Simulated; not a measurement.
**LiPt (P-6m2) as a metal**

```
CELL_PARAMETERS angstrom
2.71995 0.00000 0.00000
-1.35998 2.35555 0.00000
0.00000 0.00000 4.19781
ATOMIC_POSITIONS crystal
Li 0.00000 0.00000 0.50000
Pt 0.66667 0.33333 0.00000
```

Computed, not measured; unless marked otherwise by PBEsol, all-electron LAPW, scalar-relativistic. k mesh 14×14×8, fine mesh 24×24×12, Fermi-Dirac smearing of 0.050 eV, basis error target 1 meV/atom. The cell was relaxed by PAW under this functional.

Levels and slopes are solved on a 24×24×12 mesh, and each state is taken as quadratic over its cell.

Problem. What is the density of states at the Fermi level, and which bare Sommerfeld coefficient follows?

Solution. N(E_F) = 0.294 states/eV/atom (both spins), so γ = (π²/3) k_B² N(E_F) = 0.694 mJ/(mol-atom K²) without electron-phonon or spin-fluctuation enhancement.

Problem. What Drude plasma energy and σ/τ do the band velocities give?

Solution. (ħω_p,α)² = (e²/ε₀VN_k) Σ_nkσ (∂E/∂k_α)² δ(E − E_F) gives ħω_p = (7.88, 7.88, 3.54) eV along x, y, z, and σ/τ = ε₀ω_p² = 12.7×10²⁰ Ω⁻¹m⁻¹s⁻¹ along x. Weighted by the density of states, the mean Fermi speed is 0.856×10⁶ m/s; the surface has an area of 15.3 Å⁻² for each spin direction.

Problem. Which bands cross the Fermi level, and what do they carry?

Solution. 

```
band  filled part  N (states/eV/cell)  speed (10⁶ m/s)  5th to 95th percentile  area (Å⁻²)        filling
   1         0.99              0.0727            0.912            0.60 to 1.20        2.01    nearly full
   2         0.45               0.328            0.973            0.57 to 1.19        9.69  partly filled
   3         0.06               0.188            0.631            0.35 to 0.95        3.59   nearly empty
```

Problem. Map the plane k₃ = 0 of the mesh: how many bands lie under the Fermi level at each point, counted from the least on the plane?

Solution. k₁ runs to the right and k₂ upwards, each from −½ to ½ with 0 in the middle (the axes needn't be at right angles):
```
111111111111111111111111
111111111111111111111111
111222222222211111111111
111222222222221111111111
111222222222222111111111
111222222222222211111111
111222222222222221111111
111222222222222222111111
111222222222222222211111
111222222222222222221111
111222222222222222222111
011222222222222222222211
111122222222222222222211
111112222222222222222211
111111222222222222222211
111111122222222222222211
111111112222222222222211
111111111222222222222211
111111111122222222222211
111111111112222222222211
111111111111222222222211
111111111111111111111111
111111111111111111111111
011111111111011111111111
```

Problem. On PAW files the program sums the optical response inside the mesh cells, interband lines and its own Drude term. Where does ε₁ rise through zero (a sharp plasmon if ε₂ is small there), and how much light is reflected?

Solution. 

| Item | Value |
| --- | --- |
| Fine mesh | 24, 24, 12 |
| Window top | 20 eV |
| Line width | 0.15 eV |
| Drude damping | 0.1 eV |
| ε₁ rises through zero at x | 10.68 eV |
| ε₂ there x | 2.02 |
| ε₁ rises through zero at z | 1.01, 6.08, 7.46, 16.23, 18 eV |
| ε₂ there z | 2.8, 3.3, 2.48, 1.79, 1.58 |
| Plasma energy (x, y, z) | 8.015, 8.015, 3.496 eV |
| Reflectivity at 1 eV, x-polarised | 0.8737 |
| Reflectivity at 2 eV, x-polarised | 0.7709 |
| Reflectivity at 3 eV, x-polarised | 0.5576 |

The plasma energy here is the program's own sum at the run's smearing; it differs from the value above by up to 2 %, through mesh and smearing.

Problem. What does PAW give for the same cell?

Solution. N(E_F) = 0.294 states/eV/atom and ħω_p,x = 7.88 eV.

Known limits: no spin-orbit coupling on heavy atoms; these sums move with the mesh, by several per cent and more for small sheets; frozen-core PAW files fitted under PBE, their cores solved anew for the functional of the run.

Of two timed runs behind this (PBEsol band structure; inputs of 2 atoms), the shorter took 3 min of wall time and the longer 19 min, on one thread of Intel Xeon Platinum 8488C (Sapphire Rapids). Launch command: `dft run input.yaml --threads 1 --pin off --max-ram 3072MiB --backend cpu --events-out ev --progress --plain --runs-dir out`. The hosts were shared, so the times are rough. The program was a development build.
